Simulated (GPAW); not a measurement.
# Cu (Fm-3m) in GPAW: a series of runs

Runs on Cu. Level: PBE. Tasks: single point.

Everything below comes from runs of GPAW 26.7.0. Logs are shortened: lines on timing, memory, paths and dates and some standing lists are left out, and cuts for length are marked. The log counts tension as positive stress, the text compression.

### Step 1. Starting point

Symmetry: Fm-3m, No. 225, cubic system. Conventional cell: a = 3.615 Å, b = 3.615 Å, c = 3.615 Å, α = 90.00°, β = 90.00°, γ = 90.00°. Cu (site symmetry m-3m) is surrounded by 12 Cu at 2.56 Å.

### Step 2. Single point, PBE

run.py reads:

```python
from ase import Atoms
from ase.dft.bandgap import bandgap
from ase.io import write
from ase.units import Bohr, GPa
from gpaw import GPAW, PW
from gpaw.elf import elf_from_dft_calculation

atoms = Atoms(['Cu'],
              cell=[[0.0, 1.8075, 1.8075],
                    [1.8075, 0.0, 1.8075],
                    [1.8075, 1.8075, 0.0]],
              scaled_positions=[[0.0, 0.0, 0.0]],
              pbc=True)

calc = GPAW(mode=PW(600),
            xc='PBE',
            kpts={'size': (13, 13, 13), 'gamma': True},
            occupations={'name': 'methfessel-paxton', 'order': 0, 'width': 0.015},
            nbands=14,
            convergence={'density': 1e-05, 'energy': 1e-05},
            maxiter=150,
            txt='gpaw.txt')
atoms.calc = calc
energy = atoms.get_potential_energy()
forces = atoms.get_forces()
stress = atoms.get_stress()
calc.write('gs.gpw')
write('result.traj', atoms)
print(f'Energy: {energy:.6f} eV')
print('Forces (eV/A):')
print(forces.round(4))
print('Stress (GPa):', (stress / GPa).round(3))
print('Fermi level:', round(calc.get_fermi_level(), 4), 'eV')
print(f'Gap: {bandgap(calc)[0]:.4f} eV, direct: {bandgap(calc, direct=True)[0]:.4f} eV')

# fields on the real-space grid
write('density.cube', atoms, data=calc.get_pseudo_density() * Bohr**3)
write('potential.cube', atoms, data=calc.get_electrostatic_potential())
write('elf.cube', atoms, data=elf_from_dft_calculation(calc).data)
```

Potentials or basis: GPAW PAW data sets (gpaw-data 1.2.1), pw.

Run with:

```console
$ OMP_NUM_THREADS=1 python run.py
```

gpaw.txt:

```text
__  _  _
 | _ |_)|_||  |
 |__||  | ||/\| - 26.7.0

Input parameters:
  mode=PW(ecut=600.0),
  convergence={'density': 1e-05, 'energy': 1e-05},
  kpts=MonkhorstPack(size=(13, 13, 13), gamma=True),
  maxiter=150,
  nbands=14,
  occupations=Occupations(name='methfessel-paxton', order=0, width=0.015),
  xc=XC(name='PBE')

Diagonalizing LCAO Hamiltonian
Converting LCAO to pw mode

       Cu

Atoms  # Å, Bohr magnetons
|   | symbol |        x |        y |        z |    initial magnetic moments |
|---|--------|----------|----------|----------|-----------------------------|
| 0 |     Cu | 0.000000 | 0.000000 | 0.000000 | ( 0.0000,  0.0000,  0.0000) |

Unit cell  # Å
| periodic |        x |        y |        z |  lengths |    angles |
|----------|----------|----------|----------|----------|-----------|
|      yes | 0.000000 | 1.807500 | 1.807500 | 2.556191 | 60.000000 |
|      yes | 1.807500 | 0.000000 | 1.807500 | 2.556191 | 60.000000 |
|      yes | 1.807500 | 1.807500 | 0.000000 | 2.556191 | 60.000000 |

Number of symmetries: 48
Symmetry operations  # r_c * U_cc + t_c -> r_c
|    | kind |            matrix            |
|----|------|------------------------------|
|  0 |  σ   |  1, 0, 0,  1, 0,-1,  1,-1, 0 |
|  1 |  C2  |  1, 0, 0,  1,-1, 0,  1, 0,-1 |
|  2 |  E   |  1, 0, 0,  0, 1, 0,  0, 0, 1 |
|  3 |  σ   |  1, 0, 0,  0, 0, 1,  0, 1, 0 |
|  4 |  C4  |  1, 0,-1,  1, 0, 0,  1,-1, 0 |
|  5 |  S6  |  1, 0,-1,  1,-1, 0,  1, 0, 0 |
|  6 |  σ   |  1, 0,-1,  0, 1,-1,  0, 0,-1 |
|  7 |  C3  |  1, 0,-1,  0, 0,-1,  0, 1,-1 |
|  8 |  S6  |  1,-1, 0,  1, 0, 0,  1, 0,-1 |
|  9 |  C4  |  1,-1, 0,  1, 0,-1,  1, 0, 0 |
| 10 |  C3  |  1,-1, 0,  0,-1, 1,  0,-1, 0 |
| 11 |  σ   |  1,-1, 0,  0,-1, 0,  0,-1, 1 |
| 12 |  σ   |  0, 1, 0,  1, 0, 0,  0, 0, 1 |
| 13 |  C4  |  0, 1, 0,  0, 1,-1, -1, 1, 0 |
| 14 |  C3  |  0, 1, 0,  0, 0, 1,  1, 0, 0 |
| 15 |  S6  |  0, 1, 0, -1, 1, 0,  0, 1,-1 |
| 16 |  C2  |  0, 1,-1,  1, 0,-1,  0, 0,-1 |
| 17 |  σ   |  0, 1,-1,  0, 1, 0, -1, 1, 0 |
| 18 |  S4  |  0, 1,-1,  0, 0,-1,  1, 0,-1 |
| 19 |  C4  |  0, 1,-1, -1, 1, 0,  0, 1, 0 |
| 20 |  C3  |  0, 0, 1,  1, 0, 0,  0, 1, 0 |
| 21 |  σ   |  0, 0, 1,  0, 1, 0,  1, 0, 0 |
| 22 |  S6  |  0, 0, 1,  0,-1, 1, -1, 0, 1 |
| 23 |  C4  |  0, 0, 1, -1, 0, 1,  0,-1, 1 |
| 24 |  S4  |  0, 0,-1,  1, 0,-1,  0, 1,-1 |
| 25 |  C3  |  0, 0,-1,  0, 1,-1,  1, 0,-1 |
| 26 |  C2  |  0, 0,-1,  0,-1, 0, -1, 0, 0 |
| 27 |  S6  |  0, 0,-1, -1, 0, 0,  0,-1, 0 |
| 28 |  S4  |  0,-1, 1,  1,-1, 0,  0,-1, 0 |
| 29 |  C4  |  0,-1, 1,  0, 0, 1, -1, 0, 1 |
| 30 |  C2  |  0,-1, 1,  0,-1, 0,  1,-1, 0 |
| 31 |  σ   |  0,-1, 1, -1, 0, 1,  0, 0, 1 |
| 32 |  C3  |  0,-1, 0,  1,-1, 0,  0,-1, 1 |
| 33 |  S6  |  0,-1, 0,  0, 0,-1, -1, 0, 0 |
| 34 |  S4  |  0,-1, 0,  0,-1, 1,  1,-1, 0 |
| 35 |  C2  |  0,-1, 0, -1, 0, 0,  0, 0,-1 |
| 36 |  C2  | -1, 1, 0,  0, 1, 0,  0, 1,-1 |
| 37 |  S6  | -1, 1, 0,  0, 1,-1,  0, 1, 0 |
| 38 |  S4  | -1, 1, 0, -1, 0, 1, -1, 0, 0 |
| 39 |  C3  | -1, 1, 0, -1, 0, 0, -1, 0, 1 |
| 40 |  S6  | -1, 0, 1,  0, 0, 1,  0,-1, 1 |
| 41 |  C2  | -1, 0, 1,  0,-1, 1,  0, 0, 1 |
| 42 |  C3  | -1, 0, 1, -1, 1, 0, -1, 0, 0 |
| 43 |  S4  | -1, 0, 1, -1, 0, 0, -1, 1, 0 |
| 44 |  C2  | -1, 0, 0,  0, 0,-1,  0,-1, 0 |
| 45 |  i   | -1, 0, 0,  0,-1, 0,  0, 0,-1 |
| 46 |  σ   | -1, 0, 0, -1, 1, 0, -1, 0, 1 |
| 47 |  C2  | -1, 0, 0, -1, 0, 1, -1, 1, 0 |

BZ-sampling:
  Number of BZ points: 2197
  Number of IBZ points: 84

  Monkhorst-Pack size: [13, 13, 13]
  Monkhorst-Pack shift: [0, 0, 0]

K-points  # in reciprocal-cell coordinates
|     |                                coordinates |     weight |
|-----|--------------------------------------------|------------|
|   0 | (  0.00000000,   0.00000000,   0.00000000) | 0.00045517 |
|   1 | (  0.07692308,   0.07692308,   0.00000000) | 0.00273100 |
|   2 | (  0.07692308,   0.07692308,   0.07692308) | 0.00364133 |
|   3 | (  0.15384615,   0.07692308,   0.07692308) | 0.00546199 |
|   4 | (  0.15384615,   0.15384615,   0.00000000) | 0.00273100 |
|   5 | (  0.15384615,   0.15384615,   0.07692308) | 0.01092399 |
|   6 | (  0.15384615,   0.15384615,   0.15384615) | 0.00364133 |
|   7 | (  0.23076923,   0.15384615,   0.07692308) | 0.01092399 |
|   8 | (  0.23076923,   0.15384615,   0.15384615) | 0.01092399 |
|   9 | (  0.23076923,   0.23076923,   0.00000000) | 0.00273100 |
| ... |                                            |            |
|  83 | (  0.46153846,   0.46153846,   0.46153846) | 0.00364133 |

Plane wave coefficients: 411
Cutoff: 600.0 eV

Spin-components: 1 (collinear spins)
Bands:           14
Projectors:      6
Spin-degeneracy: 2
Datatype:        complex128

Parallelization:
  kpt:    1
  domain: 1
  band:   1

Density:
  Valence electrons: 11.0
  Components: 1
  Grid points: [15 15 15]
  Charge: 0.0  # |e|

Potential:
  Grid points: [15 15 15]

species:
  Cu:
    name:    Copper
    Z:       29.0
    valence: 11
    core:    18
    charge:  0.0  # [|e|]
    compensation charges:
      type: gauss
      rc: 0.33  # [Å]
      lmax: 2
    cutoffs:
      filter: 2.06  # [Å]
      core: 2.43  # [Å]
    projectors
    | kind |    occ | energy [eV] | rcut [Å] |
    |------|--------|-------------|----------|
    |   4s |  1.000 |      -4.609 |    1.164 |
    |   4p |  0.000 |      -0.698 |    1.164 |
    |   3d | 10.000 |      -5.039 |    1.058 |
    |    s |        |      22.603 |    1.164 |
    |    p |        |      26.513 |    1.164 |
    |    d |        |      22.172 |    1.058 |

    Using partial waves for Cu as LCAO basis

Reference energy: -45021.451841  # eV

eigensolver:
  PPCG
  Converge bands: occupied
  niter=2

density mixing:
  MSR1-Mixer
  Pratt-step length: 0.05
  Maximum mixing coefficient: 0.75
  Old densities: 10
  SVD Regularization: 0.005
  Good broyden scale: 1.0
  Trust region scale: 1.0
  Backstep threshold: 4.0
  History deletion threshold: 6.0
  Fourier metric: weight=20.0, sigma=0.015

occupation numbers:
  Methfessel-Paxton:
    width: 0.0150  # eV
    order: 0

poisson solver:
  ecut: 4800.0  # eV

xc functional:
  name: PBE with 2 nearest neighbor stencil

convergence criteria:
- Maximum integral of absolute [dens]ity change: 1e-05 electrons / valence electron
- Maximum [total energy] change in last 3 cyles: 1e-05 eV / valence electron
- Maximum integral of absolute [eigenst]ate change: 4e-08 eV^2 / valence electron
maximum number of iterations: 150

SCF iterations
|iter     | |      energy | eigst |  dens |
|---------|-|-------------|-------|-------|
|iter:   1| |   -4.630513 | -0.41 |       |
|iter:   2| |   -4.257762 | -2.97 | -0.89 |
|iter:   3| |   -3.689791 | -1.94 | -0.99 |
|iter:   4| |   -3.679682 | -4.17 | -1.79 |
|iter:   5| |   -3.672409 | -3.54 | -1.95 |
|iter:   6| |   -3.672414 | -6.50 | -3.54 |
|iter:   7| |   -3.672412c| -6.20 | -3.55 |
|iter:   8| |   -3.672412c| -8.74c| -4.45 |
|iter:   9| |   -3.672412c| -8.41c| -5.14c|

Converged in 9 steps
Energy contributions relative to reference atoms: (reference = -45021.451841)

Energy contributions:
  Kinetic:         -11.951171
  Coulomb:           9.322633
  Zero:              0.051953
  External:          0.000000
  Xc:               -1.095795
  Entropy:          -0.000064
  Spinorbit:         0.000000
  ----------------------------
  Free energy:      -3.672444
  Extrapolated:     -3.672412

dipole moment: (-7.877897, -7.877897, -7.877897)  # |e|*Ang

Fermi level: 8.256
Eigenvalues  # (at kpt = [0.000, 0.000, 0.000])
| band index |      eig [eV] | occ [0-2] |
|------------|---------------|-----------|
|          0 |        -1.326 |     2.000 |
|          1 |         5.025 |     2.000 |
|          2 |         5.025 |     2.000 |
|          3 |         5.025 |     2.000 |
|          4 |         5.844 |     2.000 |
|          5 |         5.844 |     2.000 |
|          6 |        31.045 |     0.000 |
|          7 |        33.456 |     0.000 |
|          8 |        33.456 |     0.000 |
|          9 |        33.456 |     0.000 |
|         10 |        35.692 |     0.000 |
|         11 |        35.692 |     0.000 |
|         12 |        35.692 |     0.000 |
|         13 |        39.535 |     0.000 |

No gap
No difference between direct/indirect transitions

Forces  # eV/Ang
|        x |       y |       z |
|----------|---------|---------|
| -0.00000 | 0.00000 | 0.00000 |  # Cu   0

Stress tensor  # eV/Ang^3
|         x |         y |         z |
|-----------|-----------|-----------|
| -0.019173 |  0.000000 |  0.000000 |
|  0.000000 | -0.019173 |  0.000000 |
|  0.000000 |  0.000000 | -0.019173 |

# Writing to gs.gpw (mode='')
```

Run time: 11 s. Hardware: 1 thread of Arm Neoverse V1, shared host; peak memory 0.15 GiB.

Results:

```
Free energy            : -3.6724 eV
Pressure               : 3.1 GPa
Band gap on the k mesh : none (metal or under the smearing width)
```

Caveat: with these Cu and Au data sets, volumes or pressures lay over 1.5 % or 2 GPa off other programs in two to four cells of ten.

### Step 3. Single point, PBE

Changes to run.py since step 2:

```diff
@@ -3,5 +3,4 @@
 from ase.io import write
-from ase.units import Bohr, GPa
+from ase.units import GPa
 from gpaw import GPAW, PW
-from gpaw.elf import elf_from_dft_calculation
 
@@ -17,3 +16,3 @@
             kpts={'size': (13, 13, 13), 'gamma': True},
-            occupations={'name': 'methfessel-paxton', 'order': 0, 'width': 0.015},
+            occupations={'name': 'methfessel-paxton', 'order': 0, 'width': 0.016},
             nbands=14,
@@ -34,6 +33 @@
 print(f'Gap: {bandgap(calc)[0]:.4f} eV, direct: {bandgap(calc, direct=True)[0]:.4f} eV')
-
-# fields on the real-space grid
-write('density.cube', atoms, data=calc.get_pseudo_density() * Bohr**3)
-write('potential.cube', atoms, data=calc.get_electrostatic_potential())
-write('elf.cube', atoms, data=elf_from_dft_calculation(calc).data)
```

Potentials or basis: GPAW PAW data sets (gpaw-data 1.2.1), pw.

Run with:

```console
$ OMP_NUM_THREADS=1 python run.py
```

gpaw.txt:

```text
__  _  _
 | _ |_)|_||  |
 |__||  | ||/\| - 26.7.0

Input parameters:
  mode=PW(ecut=600.0),
  convergence={'density': 1e-05, 'energy': 1e-05},
  kpts=MonkhorstPack(size=(13, 13, 13), gamma=True),
  maxiter=150,
  nbands=14,
  occupations=Occupations(name='methfessel-paxton', order=0, width=0.016),
  xc=XC(name='PBE')

Diagonalizing LCAO Hamiltonian
Converting LCAO to pw mode

       Cu

Atoms  # Å, Bohr magnetons
|   | symbol |        x |        y |        z |    initial magnetic moments |
|---|--------|----------|----------|----------|-----------------------------|
| 0 |     Cu | 0.000000 | 0.000000 | 0.000000 | ( 0.0000,  0.0000,  0.0000) |

Unit cell  # Å
| periodic |        x |        y |        z |  lengths |    angles |
|----------|----------|----------|----------|----------|-----------|
|      yes | 0.000000 | 1.807500 | 1.807500 | 2.556191 | 60.000000 |
|      yes | 1.807500 | 0.000000 | 1.807500 | 2.556191 | 60.000000 |
|      yes | 1.807500 | 1.807500 | 0.000000 | 2.556191 | 60.000000 |

Number of symmetries: 48
Symmetry operations  # r_c * U_cc + t_c -> r_c
|    | kind |            matrix            |
|----|------|------------------------------|
|  0 |  σ   |  1, 0, 0,  1, 0,-1,  1,-1, 0 |
|  1 |  C2  |  1, 0, 0,  1,-1, 0,  1, 0,-1 |
|  2 |  E   |  1, 0, 0,  0, 1, 0,  0, 0, 1 |
|  3 |  σ   |  1, 0, 0,  0, 0, 1,  0, 1, 0 |
|  4 |  C4  |  1, 0,-1,  1, 0, 0,  1,-1, 0 |
|  5 |  S6  |  1, 0,-1,  1,-1, 0,  1, 0, 0 |
|  6 |  σ   |  1, 0,-1,  0, 1,-1,  0, 0,-1 |
|  7 |  C3  |  1, 0,-1,  0, 0,-1,  0, 1,-1 |
|  8 |  S6  |  1,-1, 0,  1, 0, 0,  1, 0,-1 |
|  9 |  C4  |  1,-1, 0,  1, 0,-1,  1, 0, 0 |
| 10 |  C3  |  1,-1, 0,  0,-1, 1,  0,-1, 0 |
| 11 |  σ   |  1,-1, 0,  0,-1, 0,  0,-1, 1 |
| 12 |  σ   |  0, 1, 0,  1, 0, 0,  0, 0, 1 |
| 13 |  C4  |  0, 1, 0,  0, 1,-1, -1, 1, 0 |
| 14 |  C3  |  0, 1, 0,  0, 0, 1,  1, 0, 0 |
| 15 |  S6  |  0, 1, 0, -1, 1, 0,  0, 1,-1 |
| 16 |  C2  |  0, 1,-1,  1, 0,-1,  0, 0,-1 |
| 17 |  σ   |  0, 1,-1,  0, 1, 0, -1, 1, 0 |
| 18 |  S4  |  0, 1,-1,  0, 0,-1,  1, 0,-1 |
| 19 |  C4  |  0, 1,-1, -1, 1, 0,  0, 1, 0 |
| 20 |  C3  |  0, 0, 1,  1, 0, 0,  0, 1, 0 |
| 21 |  σ   |  0, 0, 1,  0, 1, 0,  1, 0, 0 |
| 22 |  S6  |  0, 0, 1,  0,-1, 1, -1, 0, 1 |
| 23 |  C4  |  0, 0, 1, -1, 0, 1,  0,-1, 1 |
| 24 |  S4  |  0, 0,-1,  1, 0,-1,  0, 1,-1 |
| 25 |  C3  |  0, 0,-1,  0, 1,-1,  1, 0,-1 |
| 26 |  C2  |  0, 0,-1,  0,-1, 0, -1, 0, 0 |
| 27 |  S6  |  0, 0,-1, -1, 0, 0,  0,-1, 0 |
| 28 |  S4  |  0,-1, 1,  1,-1, 0,  0,-1, 0 |
| 29 |  C4  |  0,-1, 1,  0, 0, 1, -1, 0, 1 |
| 30 |  C2  |  0,-1, 1,  0,-1, 0,  1,-1, 0 |
| 31 |  σ   |  0,-1, 1, -1, 0, 1,  0, 0, 1 |
| 32 |  C3  |  0,-1, 0,  1,-1, 0,  0,-1, 1 |
| 33 |  S6  |  0,-1, 0,  0, 0,-1, -1, 0, 0 |
| 34 |  S4  |  0,-1, 0,  0,-1, 1,  1,-1, 0 |
| 35 |  C2  |  0,-1, 0, -1, 0, 0,  0, 0,-1 |
| 36 |  C2  | -1, 1, 0,  0, 1, 0,  0, 1,-1 |
| 37 |  S6  | -1, 1, 0,  0, 1,-1,  0, 1, 0 |
| 38 |  S4  | -1, 1, 0, -1, 0, 1, -1, 0, 0 |
| 39 |  C3  | -1, 1, 0, -1, 0, 0, -1, 0, 1 |
| 40 |  S6  | -1, 0, 1,  0, 0, 1,  0,-1, 1 |
| 41 |  C2  | -1, 0, 1,  0,-1, 1,  0, 0, 1 |
| 42 |  C3  | -1, 0, 1, -1, 1, 0, -1, 0, 0 |
| 43 |  S4  | -1, 0, 1, -1, 0, 0, -1, 1, 0 |
| 44 |  C2  | -1, 0, 0,  0, 0,-1,  0,-1, 0 |
| 45 |  i   | -1, 0, 0,  0,-1, 0,  0, 0,-1 |
| 46 |  σ   | -1, 0, 0, -1, 1, 0, -1, 0, 1 |
| 47 |  C2  | -1, 0, 0, -1, 0, 1, -1, 1, 0 |

BZ-sampling:
  Number of BZ points: 2197
  Number of IBZ points: 84

  Monkhorst-Pack size: [13, 13, 13]
  Monkhorst-Pack shift: [0, 0, 0]

K-points  # in reciprocal-cell coordinates
|     |                                coordinates |     weight |
|-----|--------------------------------------------|------------|
|   0 | (  0.00000000,   0.00000000,   0.00000000) | 0.00045517 |
|   1 | (  0.07692308,   0.07692308,   0.00000000) | 0.00273100 |
|   2 | (  0.07692308,   0.07692308,   0.07692308) | 0.00364133 |
|   3 | (  0.15384615,   0.07692308,   0.07692308) | 0.00546199 |
|   4 | (  0.15384615,   0.15384615,   0.00000000) | 0.00273100 |
|   5 | (  0.15384615,   0.15384615,   0.07692308) | 0.01092399 |
|   6 | (  0.15384615,   0.15384615,   0.15384615) | 0.00364133 |
|   7 | (  0.23076923,   0.15384615,   0.07692308) | 0.01092399 |
|   8 | (  0.23076923,   0.15384615,   0.15384615) | 0.01092399 |
|   9 | (  0.23076923,   0.23076923,   0.00000000) | 0.00273100 |
| ... |                                            |            |
|  83 | (  0.46153846,   0.46153846,   0.46153846) | 0.00364133 |

Plane wave coefficients: 411
Cutoff: 600.0 eV

Spin-components: 1 (collinear spins)
Bands:           14
Projectors:      6
Spin-degeneracy: 2
Datatype:        complex128

Parallelization:
  kpt:    1
  domain: 1
  band:   1

Density:
  Valence electrons: 11.0
  Components: 1
  Grid points: [15 15 15]
  Charge: 0.0  # |e|

Potential:
  Grid points: [15 15 15]

species:
  Cu:
    name:    Copper
    Z:       29.0
    valence: 11
    core:    18
    charge:  0.0  # [|e|]
    compensation charges:
      type: gauss
      rc: 0.33  # [Å]
      lmax: 2
    cutoffs:
      filter: 2.06  # [Å]
      core: 2.43  # [Å]
    projectors
    | kind |    occ | energy [eV] | rcut [Å] |
    |------|--------|-------------|----------|
    |   4s |  1.000 |      -4.609 |    1.164 |
    |   4p |  0.000 |      -0.698 |    1.164 |
    |   3d | 10.000 |      -5.039 |    1.058 |
    |    s |        |      22.603 |    1.164 |
    |    p |        |      26.513 |    1.164 |
    |    d |        |      22.172 |    1.058 |

    Using partial waves for Cu as LCAO basis

Reference energy: -45021.451841  # eV

eigensolver:
  PPCG
  Converge bands: occupied
  niter=2

density mixing:
  MSR1-Mixer
  Pratt-step length: 0.05
  Maximum mixing coefficient: 0.75
  Old densities: 10
  SVD Regularization: 0.005
  Good broyden scale: 1.0
  Trust region scale: 1.0
  Backstep threshold: 4.0
  History deletion threshold: 6.0
  Fourier metric: weight=20.0, sigma=0.015

occupation numbers:
  Methfessel-Paxton:
    width: 0.0160  # eV
    order: 0

poisson solver:
  ecut: 4800.0  # eV

xc functional:
  name: PBE with 2 nearest neighbor stencil

convergence criteria:
- Maximum integral of absolute [dens]ity change: 1e-05 electrons / valence electron
- Maximum [total energy] change in last 3 cyles: 1e-05 eV / valence electron
- Maximum integral of absolute [eigenst]ate change: 4e-08 eV^2 / valence electron
maximum number of iterations: 150

SCF iterations
|iter     | |      energy | eigst |  dens |
|---------|-|-------------|-------|-------|
|iter:   1| |   -4.630515 | -0.41 |       |
|iter:   2| |   -4.257762 | -2.97 | -0.89 |
|iter:   3| |   -3.689756 | -1.94 | -0.99 |
|iter:   4| |   -3.679677 | -4.16 | -1.79 |
|iter:   5| |   -3.672406 | -3.54 | -1.95 |
|iter:   6| |   -3.672412 | -6.50 | -3.54 |
|iter:   7| |   -3.672410c| -6.20 | -3.55 |
|iter:   8| |   -3.672410c| -8.74c| -4.45 |
|iter:   9| |   -3.672410c| -8.41c| -5.14c|

Converged in 9 steps
Energy contributions relative to reference atoms: (reference = -45021.451841)

Energy contributions:
  Kinetic:         -11.950734
  Coulomb:           9.322287
  Zero:              0.051951
  External:          0.000000
  Xc:               -1.095875
  Entropy:          -0.000078
  Spinorbit:         0.000000
  ----------------------------
  Free energy:      -3.672449
  Extrapolated:     -3.672410

dipole moment: (-7.877885, -7.877885, -7.877885)  # |e|*Ang

Fermi level: 8.256
Eigenvalues  # (at kpt = [0.000, 0.000, 0.000])
| band index |      eig [eV] | occ [0-2] |
|------------|---------------|-----------|
|          0 |        -1.326 |     2.000 |
|          1 |         5.025 |     2.000 |
|          2 |         5.025 |     2.000 |
|          3 |         5.025 |     2.000 |
|          4 |         5.844 |     2.000 |
|          5 |         5.844 |     2.000 |
|          6 |        31.045 |     0.000 |
|          7 |        33.456 |     0.000 |
|          8 |        33.456 |     0.000 |
|          9 |        33.456 |     0.000 |
|         10 |        35.692 |     0.000 |
|         11 |        35.692 |     0.000 |
|         12 |        35.692 |     0.000 |
|         13 |        39.535 |     0.000 |

No gap
No difference between direct/indirect transitions

Forces  # eV/Ang
|        x |       y |        z |
|----------|---------|----------|
| -0.00000 | 0.00000 | -0.00000 |  # Cu   0

Stress tensor  # eV/Ang^3
|         x |         y |         z |
|-----------|-----------|-----------|
| -0.019171 |  0.000000 |  0.000000 |
|  0.000000 | -0.019171 |  0.000000 |
|  0.000000 |  0.000000 | -0.019171 |

# Writing to gs.gpw (mode='')
```

It took 11 s on 1 thread of Arm Neoverse V1, shared host; peak memory 0.15 GiB.

Results:

```yaml
Free_energy: -3.6724 eV
Pressure: 3.1 GPa
Band_gap_on_the_k_mesh: none (metal or under the smearing width)
```

Caveat: with these Cu and Au data sets, volumes or pressures lay over 1.5 % or 2 GPa off other programs in two to four cells of ten.

(Part 1 of 2 ends here.)
